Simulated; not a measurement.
## TlBiTe2: the effect of functional

The system is TlBiTe2.

```
Bi Tl Te
1.0
     2.26333    1.30673    7.70588
    -2.26333    1.30673    7.70588
     0.00000   -2.61347    7.70588
Bi Tl Te
1 1 2
Cartesian
  0.0000 0.0000 11.5588
  0.0000 0.0000 0.0000
  0.0000 0.0000 5.7794
  0.0000 0.0000 17.3382
```

Alike in all runs:

| Property | Result |
| --- | --- |
| Program | unnamed code |
| Task | band structure |
| Potentials or basis | all-electron LAPW, scalar-relativistic |
| Cutoff | 163 eV (chosen from the basis error) |
| Basis error allowed | 0.002 eV/atom |
| k mesh | 7 × 7 × 7 |
| Occupations | fermi-dirac, width 0.05 eV |
| Spin | no spin polarisation |

| functional | gap on the mesh (eV) | pressure (GPa) | largest force (eV/Å) |
| --- | --- | --- | --- |
| LDA | 0.26 | -3.0 | 0.78 |
| PBEsol | ? | ? | ? |
| r2SCAN | 0.50 | 0.1 | 0.91 |

Q: What does the run with functional PBEsol give?

A: gap on the mesh 0.27 eV; pressure -1.7 GPa; largest force 0.80 eV/Å.

Caveats: spin-orbit coupling is left out, which as a rule narrows the gap of such compounds by several tenths of an eV; the cell's inner coordinates are idealised or old, which leaves forces on the atoms.

Runs at the PBE level aren't shown here.

Wall-clock times with 4 atoms in the input: LDA band structure, 32 s; PBEsol band structure, 34 s; r2SCAN band structure, 35 s. They ran on 2 threads of AMD EPYC 7R43 (Zen 3). Each time covers all that its run computed. The hosts were shared with other jobs. The program was a development build.
